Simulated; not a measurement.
# Point defect: Cu on a Ga site in GaP

These are results of DFT PBE, scalar-relativistic, plane waves, PAW, not measurements. Run with 420 eV cutoff, 2×2×2 k-mesh, shifted by half a step, Gaussian smearing of 0.01 eV, collinear spin.

Host crystal, relaxed:

```cif
data_structure
_symmetry_space_group_name_H-M 'P 1'
_symmetry_Int_Tables_number 1
_cell_length_a 3.8927
_cell_length_b 3.8927
_cell_length_c 3.8927
_cell_angle_alpha 60.000
_cell_angle_beta 60.000
_cell_angle_gamma 60.000
_cell_volume 41.71
loop_
_atom_site_label
_atom_site_type_symbol
_atom_site_fract_x
_atom_site_fract_y
_atom_site_fract_z
_atom_site_occupancy
Ga1 Ga 0.00000 0.00000 0.00000 1
P1 P 0.25000 0.25000 0.25000 1
```

Supercell of 32 atoms, rows in host cell vectors: -1 -1 3; -1 -1 -1; 3 -1 -1. Atoms relax at the host's cell, keeping the symmetry that the supercell leaves at the site. The cell is small, so energies carry finite-size errors of tenths of an eV. The host's Kohn–Sham gap is 1.58 eV. Atoms are taken from and returned to the elements' standard states. Charged cells are corrected for image charges with the computed static dielectric tensor (mean 12.9) and aligned with the host's potential at far atoms (alignment terms reach 0.08 eV; the program doubts the alignment in some charges, where it is up to 0.08 eV). No band-filling term is added, and the Fermi level counts from the host's valence band top.

Defect: Cu on a Ga site set at (0.000, 0.000, 0.000) of the host cell. Before relaxation its nearest neighbours are 4 P at 2.38 Å.

```tsv
charge	E_f at the valence band top (eV)	over the neutral state (eV)	moment (μB)	largest move (Å)	atoms near the site
+1	2.58	0.35	1.50	0.07	4 P at 2.32 Å
0	2.23	0.00	2.00	0.07	4 P at 2.31 Å
-1	2.29	0.06	0.50	0.08	4 P at 2.31 Å
```

Among the charges computed the stable one is 0 at the valence band top, changing to -1 at 0.06 eV. In charge +1 the extra carrier would gain by moving to a band edge of the host, so it isn't bound in the gap. In charge 0, -1 the cell has partly filled bands: a level of the defect may be part filled, the carrier may sit in the host's bands, or levels may cross between the k points, so transitions that involve it are doubtful. Fractional moments come from partly filled bands of the small cell.

Time and hardware: 7 of the runs behind this took 5.4 s to 2.5 min of wall time each (median 28 s), on 1 to 4 threads of Arm Neoverse V1 (where recorded). Among them: PBE single point, 14 s on 4 threads; PBE relaxation (3 runs), 1.9 to 2.5 min each on 4 threads. Launch command of the longest: `dft run input.yaml --threads 4 --pin off --max-ram 6144MiB --backend cpu --events-out ev --progress --plain --runs-dir out`. Each time covers all that its run computed. Some machines were shared with other jobs. The program was a development build.
